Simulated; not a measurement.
Runs of the program on KCaF3. Symmetry: Pm-3m, No. 221, cubic system. The conventional cell has a = 4.482 Å, b = 4.482 Å, c = 4.482 Å, α = 90.00°, β = 90.00°, γ = 90.00°. Ca (site symmetry m-3m) is surrounded by 6 F at 2.24 Å. K (site symmetry m-3m) is surrounded by 12 F at 3.17 Å. Around F (site symmetry 4/mmm) lie 2 Ca at 2.24 Å. The cell comes from a database or a generator and needn't be the stable form of this composition.

```csv
level,cutoff (eV),gap on the mesh (eV),pressure (GPa),relaxed volume (Å³/atom)
r2SCAN,500,(b),0.0,(a)
PBE,420,(c),0.0,17.96
RPBE,420,6.20,0.0,19.02
PBEsol,420,6.26,0.0,17.12
LDA,420,6.31,0.0,16.14
```

Alike in all rows: task relaxation of cell and atoms; potentials or basis built-in PAW; no spin polarisation; cell relaxed; k mesh 6 × 6 × 6; smearing fermi-dirac 0.05 eV.

Task: Estimate the missing entries.

Result: (a) 17.22; (b) 7.14; (c) 6.16.

Caveats: the plane-wave basis is chosen anew once the cell has moved, so the energies of steps on either side of that aren't comparable; the PAW data sets come from PBE, with cores solved anew for the run's functional, which leaves a small shift of forces and pressure (some runs).

A k mesh can miss the band edges.

Wall-clock times with 5 atoms in the input: PBE cell relaxation, 3.1 s; PBEsol cell relaxation, 5.9 s; LDA cell relaxation, 6.3 s; RPBE cell relaxation, 8.7 s; r2SCAN cell relaxation, 16 s. They ran on 2 threads of Intel Xeon Platinum 8488C (Sapphire Rapids). This isn't a like-for-like benchmark. The hosts were shared, so the times are rough. The program was a development build.
